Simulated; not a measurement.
YSe: levels along high-symmetry lines

```xyz
2
Lattice="0.0000 2.8784 2.8784 2.8784 0.0000 2.8784 2.8784 2.8784 0.0000" Properties=species:S:1:pos:R:3 pbc="T T T"
Y     2.8784    2.8784    2.8784
Se    0.0000    0.0000    0.0000
```

Atoms are numbered in the order listed.

Conventional cell: a = 5.757 Å, b = 5.757 Å, c = 5.757 Å, α = 90.00°, β = 90.00°, γ = 90.00°. Y (atom 1) is surrounded by 6 Se at 2.88 Å. Se (atom 2) has 6 Y at 2.88 Å as nearest neighbours.

Structure from Materials Project entry mp-2637 (possibly hypothetical), not relaxed further.

Spin polarisation is left out, and whether a magnetic state lies lower isn't shown here.

Theory: DFT, PBE, all-electron LAPW, scalar-relativistic.

Sampling and basis: a Γ-centred 11×11×11 k mesh, Fermi–Dirac smearing of 0.03 eV, basis error target 0.5 meV/atom, no spin polarisation.

Points in fractions of the reciprocal vectors of this cell: Γ (0, 0, 0), X (0.5, 0, 0.5), U (0.625, 0.25, 0.625), K (0.375, 0.375, 0.75), L (0.5, 0.5, 0.5), W (0.5, 0.25, 0.75). The path joins them by straight lines in the order Γ–X–U–K–Γ–L–W–X; legs that retrace an earlier one aren't tabulated. Energies are in eV from the Fermi level.

Metal or insulator at this level of theory?

No gap opens: metallic or semimetallic.

Tabulate bands 22 to 29, counted from the lowest band of the run, along the path.


```json
{"k (1/Å)": "0.00", "point": "Γ", "band 22": "-15.12", "band 23": "-3.02", "band 24": "-3.02", "band 25": "-3.02", "band 26": "-0.18", "band 27": "-0.18", "band 28": "-0.18", "band 29": "0.58"}
{"k (1/Å)": "0.27", "point": "", "band 22": "-14.95", "band 23": "-4.33", "band 24": "-3.32", "band 25": "-3.32", "band 26": "-0.57", "band 27": "0.57", "band 28": "0.57", "band 29": "0.72"}
{"k (1/Å)": "0.55", "point": "", "band 22": "-14.65", "band 23": "-5.56", "band 24": "-3.69", "band 25": "-3.69", "band 26": "-1.31", "band 27": "1.07", "band 28": "1.49", "band 29": "2.03"}
{"k (1/Å)": "0.82", "point": "", "band 22": "-14.52", "band 23": "-5.68", "band 24": "-3.85", "band 25": "-3.85", "band 26": "-1.88", "band 27": "1.47", "band 28": "2.29", "band 29": "3.00"}
{"k (1/Å)": "1.09", "point": "X", "band 22": "-14.53", "band 23": "-5.44", "band 24": "-3.88", "band 25": "-3.88", "band 26": "-2.08", "band 27": "1.66", "band 28": "2.46", "band 29": "3.13"}
{"k (1/Å)": "1.19", "point": "", "band 22": "-14.52", "band 23": "-5.43", "band 24": "-4.05", "band 25": "-3.92", "band 26": "-1.92", "band 27": "1.77", "band 28": "2.59", "band 29": "3.10"}
{"k (1/Å)": "1.28", "point": "", "band 22": "-14.48", "band 23": "-5.40", "band 24": "-4.44", "band 25": "-4.05", "band 26": "-1.55", "band 27": "2.09", "band 28": "2.90", "band 29": "2.99"}
{"k (1/Å)": "1.38", "point": "", "band 22": "-14.42", "band 23": "-5.34", "band 24": "-4.90", "band 25": "-4.22", "band 26": "-1.06", "band 27": "2.57", "band 28": "2.81", "band 29": "2.86"}
{"k (1/Å)": "1.48", "point": "U", "band 22": "-14.35", "band 23": "-5.34", "band 24": "-5.26", "band 25": "-4.40", "band 26": "-0.50", "band 27": "2.57", "band 28": "2.64", "band 29": "2.84"}
{"k (1/Å)": "1.64", "point": "", "band 22": "-14.32", "band 23": "-5.54", "band 24": "-5.14", "band 25": "-4.58", "band 26": "0.03", "band 27": "1.83", "band 28": "2.72", "band 29": "2.95"}
{"k (1/Å)": "1.81", "point": "", "band 22": "-14.30", "band 23": "-5.63", "band 24": "-5.01", "band 25": "-4.76", "band 26": "0.87", "band 27": "0.91", "band 28": "2.71", "band 29": "3.03"}
{"k (1/Å)": "1.98", "point": "", "band 22": "-14.32", "band 23": "-5.54", "band 24": "-5.14", "band 25": "-4.58", "band 26": "0.03", "band 27": "1.83", "band 28": "2.72", "band 29": "2.95"}
{"k (1/Å)": "2.15", "point": "K", "band 22": "-14.35", "band 23": "-5.34", "band 24": "-5.26", "band 25": "-4.40", "band 26": "-0.50", "band 27": "2.57", "band 28": "2.64", "band 29": "2.84"}
{"k (1/Å)": "2.44", "point": "", "band 22": "-14.26", "band 23": "-6.11", "band 24": "-4.86", "band 25": "-4.72", "band 26": "1.53", "band 27": "1.64", "band 28": "1.71", "band 29": "2.14"}
{"k (1/Å)": "2.72", "point": "", "band 22": "-14.51", "band 23": "-5.70", "band 24": "-4.49", "band 25": "-4.20", "band 26": "0.70", "band 27": "0.73", "band 28": "1.34", "band 29": "1.90"}
{"k (1/Å)": "3.01", "point": "", "band 22": "-14.92", "band 23": "-4.27", "band 24": "-3.69", "band 25": "-3.42", "band 26": "0.05", "band 27": "0.05", "band 28": "0.46", "band 29": "0.80"}
{"k (1/Å)": "3.30", "point": "Γ", "band 22": "-15.12", "band 23": "-3.02", "band 24": "-3.02", "band 25": "-3.02", "band 26": "-0.18", "band 27": "-0.18", "band 28": "-0.18", "band 29": "0.58"}
{"k (1/Å)": "3.54", "point": "", "band 22": "-14.98", "band 23": "-3.92", "band 24": "-3.44", "band 25": "-3.44", "band 26": "-0.04", "band 27": "0.10", "band 28": "0.10", "band 29": "1.26"}
{"k (1/Å)": "3.78", "point": "", "band 22": "-14.64", "band 23": "-5.33", "band 24": "-4.15", "band 25": "-4.15", "band 26": "0.22", "band 27": "0.77", "band 28": "0.77", "band 29": "2.77"}
{"k (1/Å)": "4.01", "point": "", "band 22": "-14.27", "band 23": "-6.39", "band 24": "-4.65", "band 25": "-4.65", "band 26": "0.87", "band 27": "1.69", "band 28": "1.69", "band 29": "3.35"}
{"k (1/Å)": "4.25", "point": "L", "band 22": "-14.10", "band 23": "-6.79", "band 24": "-4.83", "band 25": "-4.83", "band 26": "1.71", "band 27": "2.27", "band 28": "2.27", "band 29": "2.34"}
{"k (1/Å)": "4.44", "point": "", "band 22": "-14.14", "band 23": "-6.63", "band 24": "-4.87", "band 25": "-4.79", "band 26": "1.35", "band 27": "1.97", "band 28": "2.39", "band 29": "2.85"}
{"k (1/Å)": "4.63", "point": "", "band 22": "-14.22", "band 23": "-6.20", "band 24": "-4.94", "band 25": "-4.71", "band 26": "1.02", "band 27": "1.33", "band 28": "2.64", "band 29": "3.32"}
{"k (1/Å)": "4.83", "point": "", "band 22": "-14.30", "band 23": "-5.63", "band 24": "-5.01", "band 25": "-4.76", "band 26": "0.87", "band 27": "0.91", "band 28": "2.71", "band 29": "3.03"}
{"k (1/Å)": "5.02", "point": "W", "band 22": "-14.34", "band 23": "-5.12", "band 24": "-5.04", "band 25": "-5.04", "band 26": "0.84", "band 27": "0.84", "band 28": "2.28", "band 29": "2.85"}
{"k (1/Å)": "5.16", "point": "", "band 22": "-14.37", "band 23": "-5.23", "band 24": "-4.97", "band 25": "-4.77", "band 26": "-0.14", "band 27": "1.78", "band 28": "2.20", "band 29": "2.94"}
{"k (1/Å)": "5.29", "point": "", "band 22": "-14.44", "band 23": "-5.35", "band 24": "-4.57", "band 25": "-4.43", "band 26": "-1.05", "band 27": "2.04", "band 28": "2.54", "band 29": "3.08"}
{"k (1/Å)": "5.43", "point": "", "band 22": "-14.51", "band 23": "-5.42", "band 24": "-4.10", "band 25": "-4.07", "band 26": "-1.77", "band 27": "1.83", "band 28": "2.75", "band 29": "2.99"}
{"k (1/Å)": "5.57", "point": "X", "band 22": "-14.53", "band 23": "-5.44", "band 24": "-3.88", "band 25": "-3.88", "band 26": "-2.08", "band 27": "1.66", "band 28": "2.46", "band 29": "3.13"}
```

Run time: the run behind this (2 atoms in its input) took 21 s of wall time on one thread (processor not recorded). The program was a development build.
